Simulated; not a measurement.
# Ti3Nb (I4/mmm): further runs, part 2 of 2

Earlier steps stand in the parts before.

### Step 4. Relaxation of cell and atoms, PBEsol

Input file input.yaml:

```yaml
crystal:
  lattice:
    - [-1.977571, 1.977571, 4.491512]
    - [1.977571, -1.977571, 4.491512]
    - [1.977571, 1.977571, -4.491512]
  atoms:
    - { symbol: Nb, position: [0.0, 0.0, 0.0] }
    - { symbol: Ti, position: [0.5, 0.5, 0.0] }
    - { symbol: Ti, position: [0.25, 0.75, 0.5] }
    - { symbol: Ti, position: [0.75, 0.25, 0.5] }
hamiltonian:
  xc: pbesol
  pseudopotentials: { kind: paw }
kpoints:
  mp_grid: { grid: [9, 9, 9] }
scf:
  occupations: { method: fermi_dirac, width: 0.05 }
output:
  forces: true
  stress: true
  eigenvalues: true
relax:
  f_tol: 0.01
  max_steps: 40
  cell: { stress_tol: 0.05 }
```

Potentials or basis: built-in PAW.

The run is started by

```
> dft run input.yaml --threads 2 --pin off --max-ram 5632MiB --backend cpu --events-out ev --progress --plain --runs-dir out
```

The log of the run:

```text
Warning: RAYON_NUM_THREADS=2 ignored (pool sized by the plan → 2); use --threads N
Engine: dft, x86_64-unknown-linux-gnu
Pseudopotentials: kind: paw
Pseudopotential: Nb, paw, valence charge 13, recommended cutoff 420 eV (normal), Nb.paw
Pseudopotential: Ti, paw, valence charge 12, recommended cutoff 420 eV (normal), Ti.paw
Functional definition: PBEsol
  exchange = pbesol_x
  correlation = pbesol_c
[... 146 lines left out ...]
  k-point 1: bands = ["-41.3387", "-41.1877", "-41.1591", "-39.1018", "-17.9275", "-17.8565", "-17.8386", "-17.6926", "-17.6323", "-17.5270", "-17.4569", "-17.3853", "-17.3640", "-15.2376", "-15.1991", "-15.1826", "9.1629", "12.0996", "12.5979", "13.0804", "13.2991", "13.8935", "14.4173", "14.5038", "14.9988", "15.2100", "15.9711", "16.2205", "16.3804", "16.9462"]
  k-point 2: bands = ["-41.3117", "-41.2098", "-41.1601", "-39.1043", "-17.9738", "-17.7910", "-17.7679", "-17.6758", "-17.6729", "-17.5692", "-17.4882", "-17.3807", "-17.3703", "-15.2889", "-15.1947", "-15.1890", "10.0240", "12.6915", "13.0970", "13.3513", "13.4523", "13.7778", "13.8565", "14.8069", "15.3791", "15.4218", "15.5064", "15.5119", "16.6371", "16.6752"]
  k-point 74: bands = ["-41.3264", "-41.1838", "-41.1749", "-39.1038", "-17.9436", "-17.9425", "-17.7000", "-17.5815", "-17.5770", "-17.5578", "-17.5361", "-17.4127", "-17.3992", "-15.2289", "-15.2077", "-15.2043", "10.9483", "11.1365", "11.7011", "12.2209", "12.8351", "12.8519", "13.6372", "14.1989", "15.2016", "15.3979", "17.3524", "17.4846", "17.5955", "17.6772"]
--- Relaxed structure (6 steps of the walk, 5 accepted, 1 SCFs on fresh bases) ---
  F+E_penalty+E_count = -11916.83775672 eV   max|allowed force component| = 3.036e-18 eV/Å   (the final SCF, on the basis selected at the relaxed cell)
  cell:  # Å, volume = 67.4130 Å³
    - [-1.9505429610894995, 1.9505429610894995, 4.429685070093671]
    - [1.9505429610894995, -1.9505429610894995, 4.429685070093671]
    - [1.9505429610894995, 1.9505429610894995, -4.429685070093671]
  atoms:
    - { symbol: Nb, position: [1.720403310546281e-36, 1.3893986107240027e-35, 1.2934431721487107e-35] }
    - { symbol: Ti, position: [0.5000000000000001, 0.5000000000000001, 2.468945122667006e-35] }
    - { symbol: Ti, position: [0.2500000000000001, 0.75, 0.5] }
    - { symbol: Ti, position: [0.75, 0.2500000000000001, 0.5] }
```

Wall time 33 s (2 threads of Intel Xeon Platinum 8259CL at 2.50GHz (Skylake/Cascade Lake), shared host); peak memory 0.54 GiB.

Results:

```
Free energy                            : -11916.8378 eV
Relaxed volume                         : 16.85 Å³/atom
Relaxed cell                           : a = 5.218 Å, b = 5.218 Å, c = 5.218 Å, α = 136.10°, β = 136.10°, γ = 63.82°
Space group after relaxing (to 0.05 Å) : I4/mmm (No. 139)
Energy gained by relaxing              : 11.5 meV/atom
Ionic steps                            : 6
Pressure after relaxing                : 0.0 GPa
Band gap on the k mesh                 : none (metal or under the smearing width)
```

Step by step:
```csv
step,energy change (eV),largest force (eV/Å),volume (Å³)
1,0.0000,0.0000,70.26
2,-0.0457,0.0000,67.68
3,-0.0462,0.0000,67.43
4,-0.0463,0.0000,67.42
5,-0.0464,0.0000,67.41
6,-0.0461,0.0000,67.41
```

Final structure:
```
CELL_PARAMETERS angstrom
-1.95054 1.95054 4.42969
1.95054 -1.95054 4.42969
1.95054 1.95054 -4.42969
ATOMIC_POSITIONS crystal
Nb 0.00000 0.00000 0.00000
Ti 0.50000 0.50000 0.00000
Ti 0.25000 0.75000 0.50000
Ti 0.75000 0.25000 0.50000
```

Levels at points of the mesh, in eV from the Fermi level:
```
           k point  band 21  band 22  band 23  band 24  band 25  band 26  band 27  band 28  band 29  band 30
(0.00, 0.00, 0.00)    -1.88    -0.70    -0.70    -0.18    -0.18     0.05     1.29     1.29     1.87     1.88
```

Caveat: the plane-wave basis is chosen anew once the cell has moved, so the energies of steps on either side of that aren't comparable; the PAW data sets come from PBE, with cores solved anew for the run's functional, which leaves a small shift of forces and pressure.

### Step 5. Relaxation of cell and atoms, RPBE

Changes to input.yaml since step 4:

```diff
@@ -11,3 +11,3 @@
 hamiltonian:
-  xc: pbesol
+  xc: rpbe
   pseudopotentials: { kind: paw }
```

Potentials or basis: built-in PAW.

The run is started by

```
> dft run input.yaml --threads 2 --pin off --max-ram 5632MiB --backend cpu --events-out ev --progress --plain --runs-dir out
```

The log of the run:

```text
Warning: RAYON_NUM_THREADS=2 ignored (pool sized by the plan → 2); use --threads N
[... 4 set-up lines as earlier in the session ...]
Functional definition: RPBE
  parameter kappa = 0.804
  parameter beta = 0.06672455060314922
  exchange = rpbe_x(kappa = kappa, mu = beta*pi^2/3)
  correlation = pbe_c(beta = beta)
Crystal: 4 atoms, lattice volume = 70.261 Å³
Basis set: ecut = 420 eV, 1371 PW (Γ), exchange–correlation on 72×72×72 points (8 copies of the dense FFT grid, shifted against one another)
Bands: 30, of which v1, the nominal top of the filled ones, is band 25 counted from 1 (24 counted from 0)
[... 2 set-up lines as earlier in the session ...]
k-points: 75 of 729
[... 2 set-up lines as earlier in the session ...]
[... 125 lines left out ...]
  atom   3  Ti     0.00000000     0.00000000     0.00000000
  atom   4  Ti     0.00000000     0.00000000     0.00000000
  max |Σ_I F_I| component: 6.94e-18 eV/Å
--- Stress (GPa, compression-positive) ---
        0.010263       0.000000      -0.000000
        0.000000       0.010263      -0.000000
        0.000000       0.000000      -0.025450
  P = ⅓ Tr σ = -0.0016 GPa (-0.016 kbar)
--- Band table (eV; the first three rows and the last of 75) ---
  k-point 0: bands = ["-42.7522", "-42.6340", "-42.6238", "-40.2715", "-19.0734", "-19.0734", "-19.0716", "-18.8868", "-18.8868", "-18.8163", "-18.6928", "-18.6928", "-18.6692", "-16.3421", "-16.3421", "-16.3143", "8.0873", "11.2006", "11.7520", "12.1682", "12.4609", "13.4057", "13.4057", "13.9156", "13.9156", "14.2993", "15.2105", "15.2105", "15.9328", "15.9556"]
  k-point 1: bands = ["-42.7450", "-42.6399", "-42.6242", "-40.2721", "-19.0975", "-19.0434", "-19.0264", "-18.9198", "-18.8802", "-18.7933", "-18.7395", "-18.6880", "-18.6730", "-16.3629", "-16.3416", "-16.3158", "8.3750", "11.4266", "11.9794", "12.3282", "12.6230", "13.0473", "13.5561", "13.5965", "14.0784", "14.4463", "14.9530", "15.3005", "15.3013", "16.0341"]
  k-point 2: bands = ["-42.7264", "-42.6549", "-42.6261", "-40.2730", "-19.1326", "-18.9936", "-18.9755", "-18.9101", "-18.9061", "-18.8266", "-18.7612", "-18.6864", "-18.6777", "-16.3926", "-16.3399", "-16.3194", "9.1764", "11.9766", "12.3128", "12.6108", "12.6306", "12.9507", "13.0883", "13.9137", "14.4607", "14.4984", "14.5196", "14.6999", "15.5639", "15.6608"]
  k-point 74: bands = ["-42.7337", "-42.6388", "-42.6364", "-40.2734", "-19.1102", "-19.1091", "-18.9209", "-18.8287", "-18.8234", "-18.8232", "-18.8124", "-18.7123", "-18.7019", "-16.3461", "-16.3452", "-16.3427", "10.1399", "10.3217", "11.1022", "11.5618", "12.1291", "12.1425", "12.9054", "13.4415", "14.4462", "14.6233", "16.2266", "16.3392", "16.4225", "16.4937"]
--- Relaxed structure (6 steps of the walk, 5 accepted, 1 SCFs on fresh bases) ---
  F+E_penalty+E_count = -12070.98551551 eV   max|allowed force component| = 3.469e-18 eV/Å   (the final SCF, on the basis selected at the relaxed cell)
  cell:  # Å, volume = 72.0721 Å³
    - [-2.0112925456776862, 2.0112925456776862, 4.454067292597789]
    - [2.0112925456776862, -2.0112925456776862, 4.454067292597789]
    - [2.0112925456776862, 2.0112925456776862, -4.454067292597789]
  atoms:
    - { symbol: Nb, position: [2.204427118303353e-35, -2.08873377491751e-34, -2.404282602347015e-34] }
    - { symbol: Ti, position: [0.4999999999999999, 0.4999999999999999, -1.4869891325940654e-34] }
    - { symbol: Ti, position: [0.24999999999999997, 0.75, 0.5] }
    - { symbol: Ti, position: [0.75, 0.24999999999999997, 0.5] }
```

Wall time 35 s (2 threads of Intel Xeon Platinum 8259CL at 2.50GHz (Skylake/Cascade Lake), shared host); peak memory 0.54 GiB.

Results:

| Item | Value |
| --- | --- |
| Free energy | -12070.9855 eV |
| Relaxed volume | 18.02 Å³/atom |
| Relaxed cell | a = 5.285 Å, b = 5.285 Å, c = 5.285 Å, α = 135.26°, β = 135.26°, γ = 65.13° |
| Space group after relaxing (to 0.05 Å) | I4/mmm (No. 139) |
| Energy gained by relaxing | 4.6 meV/atom |
| Ionic steps | 6 |
| Pressure after relaxing | 0.0 GPa |
| Band gap on the k mesh | none (metal or under the smearing width) |

Step by step:
| step | energy change (eV) | largest force (eV/Å) | volume (Å³) |
| --- | --- | --- | --- |
| 1 | 0.0000 | 0.0000 | 70.26 |
| 2 | -0.0161 | 0.0000 | 72.06 |
| 3 | -0.0171 | 0.0000 | 72.05 |
| 4 | -0.0182 | 0.0000 | 72.05 |
| 5 | -0.0183 | 0.0000 | 72.07 |
| 6 | -0.0186 | 0.0000 | 72.07 |

Final structure:
```xyz
4
Lattice="-2.0113 2.0113 4.4541 2.0113 -2.0113 4.4541 2.0113 2.0113 -4.4541" Properties=species:S:1:pos:R:3 pbc="T T T"
Nb    0.0000    0.0000    0.0000
Ti    0.0000    0.0000    4.4541
Ti    2.0113    0.0000    2.2270
Ti    0.0000    2.0113    2.2270
```

Levels at points of the mesh, in eV from the Fermi level:
```csv
k point,band 23,band 24,band 25,band 26,band 27,band 28
"(0.00, 0.00, 0.00)",-0.72,-0.21,-0.21,0.18,1.09,1.09
```

Caveat: the plane-wave basis is chosen anew once the cell has moved, so the energies of steps on either side of that aren't comparable; the PAW data sets come from PBE, with cores solved anew for the run's functional, which leaves a small shift of forces and pressure.

### Step 6. Relaxation of cell and atoms, revPBE

Changes to input.yaml since step 5:

```diff
@@ -11,3 +11,3 @@
 hamiltonian:
-  xc: rpbe
+  xc: revpbe
   pseudopotentials: { kind: paw }
```

Potentials or basis: built-in PAW.

The run is started by

```
> dft run input.yaml --threads 2 --pin off --max-ram 5632MiB --backend cpu --events-out ev --progress --plain --runs-dir out
```

It took 32 s on 2 threads of Intel Xeon Platinum 8259CL at 2.50GHz (Skylake/Cascade Lake), shared host; peak memory 0.54 GiB.

It converged, with:

```yaml
Free_energy: -12065.2471 eV
Relaxed_volume: 17.88 Å³/atom
Relaxed_cell: a = 5.279 Å, b = 5.279 Å, c = 5.279 Å, α = 135.39°, β = 135.39°, γ = 64.93°
Space_group_after_relaxing_to_0.05_Å: I4/mmm (No. 139)
Energy_gained_by_relaxing: 2.5 meV/atom
Ionic_steps: 6
Pressure_after_relaxing: 0.0 GPa
Band_gap_on_the_k_mesh: none (metal or under the smearing width)
```

The path:
| step | energy change (eV) | largest force (eV/Å) | volume (Å³) |
| --- | --- | --- | --- |
| 1 | 0.0000 | 0.0000 | 70.26 |
| 2 | -0.0083 | 0.0000 | 71.41 |
| 3 | -0.0091 | 0.0000 | 71.53 |
| 4 | -0.0098 | 0.0000 | 71.52 |
| 5 | -0.0099 | 0.0000 | 71.54 |
| 6 | -0.0100 | 0.0000 | 71.54 |

Final structure:
```yaml
crystal:
  lattice:
    - [-2.00378, 2.00378, 4.45438]
    - [2.00378, -2.00378, 4.45438]
    - [2.00378, 2.00378, -4.45438]
  atoms:
    - { symbol: Nb, position: [0.00000, 0.00000, 0.00000] }
    - { symbol: Ti, position: [0.50000, 0.50000, 0.00000] }
    - { symbol: Ti, position: [0.25000, 0.75000, 0.50000] }
    - { symbol: Ti, position: [0.75000, 0.25000, 0.50000] }
```

Levels at points of the mesh, in eV from the Fermi level:
```
           k point  band 22  band 23  band 24  band 25  band 26  band 27
(0.00, 0.00, 0.00)    -0.71    -0.71    -0.20    -0.20     0.16     1.12
```

Caveat: the plane-wave basis is chosen anew once the cell has moved, so the energies of steps on either side of that aren't comparable; the PAW data sets come from PBE, with cores solved anew for the run's functional, which leaves a small shift of forces and pressure.

### Step 7. The runs side by side

```csv
level,gap on the mesh (eV),pressure (GPa),relaxed volume (Å³/atom)
LDA,none,0.0,16.27
PBE,none,0.0,17.54
PBEsol,none,0.0,16.85
RPBE,none,0.0,18.02
revPBE,none,0.0,17.88
```

Alike in all rows: task relaxation of cell and atoms; potentials or basis built-in PAW; no spin polarisation; cell relaxed; k mesh 9 × 9 × 9; cutoff (eV) 420; smearing fermi-dirac 0.05 eV.

Caveats: the plane-wave basis is chosen anew once the cell has moved, so the energies of steps on either side of that aren't comparable; the PAW data sets come from PBE, with cores solved anew for the run's functional, which leaves a small shift of forces and pressure (some runs).

Total energies depend on the potentials used, so only differences within one code and one set of settings carry meaning.
